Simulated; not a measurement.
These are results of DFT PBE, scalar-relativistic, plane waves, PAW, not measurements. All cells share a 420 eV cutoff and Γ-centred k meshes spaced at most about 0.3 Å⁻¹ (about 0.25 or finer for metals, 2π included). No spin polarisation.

All energies are static (0 K, no zero-point motion).

Compare these two cells of Ba₂ZnP₂, each relaxed at this level.

A.

```yaml
crystal:
  lattice:
    - [8.04258, 0.00000, 0.00000]
    - [0.00000, 8.04258, 0.00000]
    - [0.00000, 0.00000, 4.48538]
  atoms:
    - { symbol: Ba, position: [0.18758, 0.68758, 0.50000] }
    - { symbol: Ba, position: [0.81242, 0.31242, 0.50000] }
    - { symbol: Ba, position: [0.31242, 0.18758, 0.50000] }
    - { symbol: Ba, position: [0.68758, 0.81242, 0.50000] }
    - { symbol: Zn, position: [0.50000, 0.50000, 0.00000] }
    - { symbol: Zn, position: [0.00000, 0.00000, 0.00000] }
    - { symbol: P, position: [0.40273, 0.90273, 0.00000] }
    - { symbol: P, position: [0.59727, 0.09727, 0.00000] }
    - { symbol: P, position: [0.09727, 0.40273, 0.00000] }
    - { symbol: P, position: [0.90273, 0.59727, 0.00000] }
```

B.

```yaml
crystal:
  lattice:
    - [-3.40039, 6.60636, 3.21013]
    - [3.40039, -6.60636, 3.21013]
    - [3.40039, 6.60636, -3.21013]
  atoms:
    - { symbol: Ba, position: [0.36075, 0.19398, 0.55473] }
    - { symbol: Ba, position: [0.63925, 0.80602, 0.44527] }
    - { symbol: Ba, position: [0.13925, 0.69398, 0.83324] }
    - { symbol: Ba, position: [0.86075, 0.30602, 0.16676] }
    - { symbol: Zn, position: [0.25000, 0.25000, 0.00000] }
    - { symbol: Zn, position: [0.75000, 0.75000, 0.00000] }
    - { symbol: P, position: [0.10557, 0.19919, 0.30476] }
    - { symbol: P, position: [0.89443, 0.80081, 0.69524] }
    - { symbol: P, position: [0.39443, 0.69919, 0.09362] }
    - { symbol: P, position: [0.60557, 0.30081, 0.90638] }
```

**Question.** Which is lower in energy, and by how much?

**Answer.** B is lower, by 198 meV/atom. A has space group P4/mbm (No. 127), 29.0 Å³/atom and no gap on its mesh; B has space group Ibam (No. 72), 28.8 Å³/atom and a gap of 0.74 eV. Counting P atoms around Ba and Zn (those within 1.25 times the shortest such distance or 1.15 times the sum of covalent radii; the shortest distance is added where it is long for a bond), A has Ba 6, Zn 4 from 3.3 Å and B has Ba 6, Zn 4. A holds P–P pairs (shortest 2.21 Å); in B the shortest P–P distance is 3.89 Å. In A, Ba has 6 P at 3.29–3.32 Å and 4 Zn at 3.69 Å; Zn is surrounded by 4 P at 3.33 Å and 8 Ba at 3.69 Å; P has 1 P at 2.21 Å, 6 Ba at 3.29–3.32 Å and 2 Zn at 3.33 Å. In B, Ba has 2 Zn at 3.21 Å and 6 P at 3.32–3.46 Å; Zn is surrounded by 4 P at 2.52 Å, 4 Ba at 3.21 Å and 2 Zn at 3.21 Å; P is surrounded by 2 Zn at 2.52 Å and 6 Ba at 3.32–3.46 Å. Origin: A, invented; B, reached from a cell as deposited in COD.

Kohn–Sham gaps at this level usually fall short of measured ones. Cells relaxed within their symmetry can be saddle points.
